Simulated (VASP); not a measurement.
## CuCl2: density of states with revPBE+D4

CuCl2:

```
Cu Cl
1.0
    -2.25486    2.25486    6.85990
     2.25486   -2.25486    6.85990
     2.25486    2.25486   -6.85990
Cu Cl
1 2
Direct
  0.00000 0.00000 0.00000
  0.00000 0.50000 0.50000
  0.50000 0.00000 0.50000
```

Measurements of this composition are mostly on another form, of space group No. 12.

```json
{
  "Program": "VASP 6.6.1",
  "Task": "density of states",
  "Functional": "revPBE",
  "Dispersion": "D4",
  "Potentials or basis": "VASP PAW PBE potentials, release 64 (Cu, Cl)",
  "Cutoff": "520 eV",
  "k mesh": "8 × 8 × 8",
  "Occupations": "gaussian, width 0.2 eV",
  "Spin": "no spin polarisation",
  "Further INCAR settings": "ALGO = Fast; EDIFF = 1.00e-06; NBANDS = 20"
}
```

```
Pressure                                              : 0.3 GPa
Band gap on the k mesh                                : none (metal or under the smearing width)
Valence electrons inside the program's atomic spheres : Cu 9.81; Cl 5.11
Dispersion energy per atom                            : -0.249 eV
```

Stress tensor (GPa, compression positive):
```
 0.47  0.00  0.00
 0.00  0.47  0.00
 0.00  0.00 -0.15
```

Levels at points of the mesh, in eV from the Fermi level:
```
           k point  band 11  band 12  band 13  band 14  band 15  band 16
(0.00, 0.00, 0.00)    -1.04    -0.70    -0.70     3.25     5.67     7.97
(0.50, 0.00, 0.00)    -0.58    -0.48    -0.40     6.47     6.53     8.00
(0.50, 0.50, 0.00)    -0.38     0.17     1.90     5.42     8.25     8.44
(0.50, 0.50, 0.50)    -1.03    -0.70    -0.70     3.34     5.93     7.43
```

States per cell in windows of 1 eV (zero at the Fermi level; states under -8 eV left out):
```csv
from (eV),total,Cu1_d,Cl2_p,Cl3_p,Cu1_s,Cu1_p,Cl2_s
-8.0,0.00,0.00,0.00,0.00,0.00,0.00,0.00
-7.0,0.02,0.00,0.00,0.00,0.00,0.00,0.00
-6.0,0.84,0.10,0.19,0.19,0.12,0.01,0.00
-5.0,1.67,0.45,0.36,0.36,0.08,0.05,0.00
-4.0,2.32,0.52,0.52,0.52,0.01,0.12,0.00
-3.0,4.12,1.77,0.66,0.66,0.00,0.02,0.00
-2.0,5.78,3.68,0.58,0.58,0.03,0.02,0.01
-1.0,6.22,2.62,1.19,1.19,0.06,0.03,0.01
0.0,0.75,0.27,0.16,0.16,0.01,0.02,0.00
1.0,0.28,0.14,0.06,0.06,0.00,0.00,0.00
2.0,0.01,0.00,0.00,0.00,0.00,0.00,0.00
3.0,0.23,0.00,0.00,0.00,0.09,0.00,0.01
4.0,0.40,0.01,0.02,0.02,0.12,0.02,0.01
5.0,1.05,0.02,0.04,0.04,0.09,0.10,0.01
6.0,2.13,0.04,0.10,0.10,0.15,0.17,0.01
7.0,1.65,0.02,0.05,0.05,0.09,0.12,0.01
```

It took 5.2 min on 1 thread of AMD EPYC 9R45 (Zen 5), on a shared host, peak memory 0.48 GiB.

Caveat: the PAW data sets were made with another functional, which shifts forces and pressure a little; an odd number of electrons without spin polarisation forces a metal; a magnetic or distorted state may lie lower; the run has no spin polarisation; semilocal functionals often make such compounds metallic where correlation or magnetic order opens a gap, which also shifts bond lengths; pairwise dispersion overbinds metals, which lowers pressure and volume. With open d or f shells a metallic result of revPBE can be an artefact of self-interaction; +U or a hybrid may open a gap.
